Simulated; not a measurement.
## CSO: what symmetry allows forces and stress to be

```
C S O
1.0
     2.54210   -3.58197    0.02601
     2.54210    3.58197    0.02601
    -0.86859    0.00000    4.03461
C S O
1 1 1
Cartesian
  2.8099 0.0000 1.0534
  0.6554 0.0000 4.0253
  3.5928 0.0000 1.7998
```

Method: DFT PBE, scalar-relativistic, plane waves, PAW.

Plane waves to 420 eV, a k mesh through Γ of 6×6×6 on the computed 3-atom cell and Gaussian smearing (0.02 eV); no spin polarisation.

This distorted cell has space group Cm, with 2 operations.

Task: Without a calculation: in which directions can each atom feel a force?

Result: A force must be left unchanged by every operation that keeps its atom in place, so it lies in the space that those operations leave fixed. Atoms that the group maps onto each other feel forces of one size.
```
atom site symmetry operations at the site equivalent to atom allowed force (Cartesian)
  C1              m                       2                   1  in the plane normal to (0.00, 1.00, 0.00)
  S2              m                       2                   2  in the plane normal to (0.00, 1.00, 0.00)
  O3              m                       2                   3  in the plane normal to (0.00, 1.00, 0.00)
```

That leaves 6 independent force components of 9, tied by 2 conditions that the forces sum to zero, so 4 remain. A relaxation in this cell that keeps the symmetry moves the atoms in these directions alone.

Task: And the stress tensor?

Result: It must be invariant under the point group, which leaves 4 independent components: yz, xy vanish.

Task: Do the computed values obey this?

Result: Yes. Forces (eV/Å):
```
C1  -9.925  0.000 -8.581
S2   2.445  0.000  1.747
O3   7.480  0.000  6.834
```

Stress (GPa, compression positive, xx yy zz yz xz xy): 7.14 0.09 7.85 0.00 6.79 0.00. The program imposes the same operations on density, forces and stress, so this confirms the analysis and is no independent test of the calculation.

The cell holds molecules, and where no dispersion correction was added their binding is poorly described.

Cost: the PBE single point behind this (3 atoms in its input) needed 5.6 s of wall time on one thread (processor not recorded). The program was a development build.
